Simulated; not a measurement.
## Collinear states of NbCo2

Computed with DFT PBE, scalar-relativistic, plane waves, PAW.

```
Nb Co
1.0
     0.00000    3.38700    3.38700
     3.38700    0.00000    3.38700
     3.38700    3.38700    0.00000
Nb Co
2 4
Direct
  0.50000 0.50000 0.50000
  0.75000 0.75000 0.75000
  0.12500 0.12500 0.12500
  0.62500 0.12500 0.12500
  0.12500 0.12500 0.62500
  0.12500 0.62500 0.12500
```

The plane-wave cutoff is 420 eV. The Γ-centred k-mesh is 10×10×10, the occupation rule is Gaussian smearing, 0.1 eV and the list of starting moments (μB, in atom order) is 0 0 3 3 3 3. The check for lower electronic states after the SCF is off.

Each order was relaxed in cell and atoms. Signs run over the atoms with starting moments. Site moments are spin moments in atom-centred spheres that scale with the neighbour distance. The states are those that the runs reached from these starts; a lower one can exist.

| start | ends | energy above lowest (meV/atom) | site moments (μB) | gap on mesh (eV) | volume (Å³/atom) |
| --- | --- | --- | --- | --- | --- |
| no spin | non-magnetic | 0.11 | none over 0.05 | metal | 12.69 |
| ferromagnetic | ferromagnetic | 0.00 | Co +0.18 (×4) | metal | 12.70 |
| ferrimagnetic in the cell, signs +++- | ferromagnetic | 0.00 | Co +0.18 (×4) | metal | 12.70 |

Cost: 3 runs of about 9.9 core-minutes in all, on Arm Neoverse V2 (shared hosts).